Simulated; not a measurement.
Computed with DFT PBE, scalar-relativistic, plane waves, PAW. Settings: cutoff 420 eV, Γ-centred meshes spaced at most about 0.3 Å⁻¹, and about 0.25 Å⁻¹ or finer for metals (2π included), Gaussian smearing. No spin polarisation.

Temperature and zero-point effects are left out.

Question: Order these relaxed structures of Sn2Ir by energy, lowest first, with the energy over the lowest of them.
A. Space group P4/mmm (No. 123), tetragonal, a = 4.456 Å, c = 3.450 Å. Sn has 4 Ir at 2.82 Å, 4 Sn at 3.15 Å and 2 Sn at 3.45 Å; Ir has 8 Sn at 2.82 Å and 2 Ir at 3.45 Å.
B. Space group P6/mmm (No. 191), hexagonal, a = 4.990 Å, c = 2.964 Å. Around Sn lie 5 Sn at 2.88–2.96 Å and 6 Ir at 3.24 Å; Ir has 2 Ir at 2.96 Å and 12 Sn at 3.24 Å.
C. Space group Pn-3m (No. 224), cubic, a = 5.787 Å. Sn has 2 Ir at 2.51 Å; Ir is surrounded by 4 Sn at 2.51 Å.

Answer: A (0 meV/atom), C (254 meV/atom), B (518 meV/atom). Forms: A P4/mmm; C cuprite type, Pn-3m; B P6/mmm. Counting all near atoms (those within 1.25 times the shortest distance at each site; a plus sign parts nearer from farther groups): A has Sn 4+6, Ir 8+2; C has Sn 2, Ir 4; B has Sn 11, Ir 14. All come from invented guesses. Shaken at random and relaxed again, A came back. The lowest form computed isn't among them: it has the fluorite type, space group Fm-3m (No. 225), 22.2 Å³/atom, is reached from a cell as deposited in COD and lies 0.39 eV/atom below the best shown. Even the lowest of the cells shown lies +0.13 eV/atom against the elements.

These runs have no spin–orbit coupling, which can matter for Ir. Cells without such a test can be saddle points. Some structure types and database cells were kept out of the candidates from the start, so a known form may be missing.
